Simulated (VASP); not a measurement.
HgS:

```xyz
2
Lattice="0.0000 2.9259 2.9259 2.9259 0.0000 2.9259 2.9259 2.9259 0.0000" Properties=species:S:1:pos:R:3 pbc="T T T"
Hg    0.0000    0.0000    0.0000
S     4.3888    4.3888    4.3888
```

Measurements of this composition are mostly on another form, of space group No. 152.

* Program: VASP 6.6.1
* Task: relaxation of cell and atoms
* Functional: BLYP
* Dispersion: D4
* Potentials or basis: VASP PAW PBE potentials, release 64 (Hg, S)
* Cutoff: 600 eV
* k mesh: 8 × 8 × 8
* Occupations: fermi-dirac, width 0.05 eV
* Spin: no spin polarisation

At the start: pressure 4.5 GPa; volume 25.05 Å³/atom.

How do energy, volume and symmetry change on relaxing?

Over 3 steps the energy falls by 24.3 meV/atom and the volume is 26.91 Å³/atom (+7.4 %); space group F-43m (No. 216, to 0.05 Å).

Step by step:
```csv
step,energy change (eV),largest force (eV/Å),pressure (GPa),volume (Å³)
1,0.0000,0.0000,4.48,50.09
2,-0.0421,0.0000,-1.33,55.34
3,-0.0486,0.0000,-0.01,53.82
```

Final structure:
```xyz
2
Lattice="0.0000 2.9967 2.9967 2.9967 0.0000 2.9967 2.9967 2.9967 0.0000" Properties=species:S:1:pos:R:3 pbc="T T T"
Hg    0.0000    0.0000    0.0000
S     4.4951    4.4951    4.4951
```

Caveat: the PAW data sets were made with another functional, which shifts forces and pressure a little; pairwise dispersion overbinds metals, which lowers pressure and volume.

Run time: the BLYP+D4 cell relaxation behind this (2 atoms in its input) took 3.1 min of wall time on one MPI rank of AMD EPYC 7R43 (Zen 3). The command was `mpirun -np 1 vasp_std > vasp.out`. The host was shared, so the time is rough.
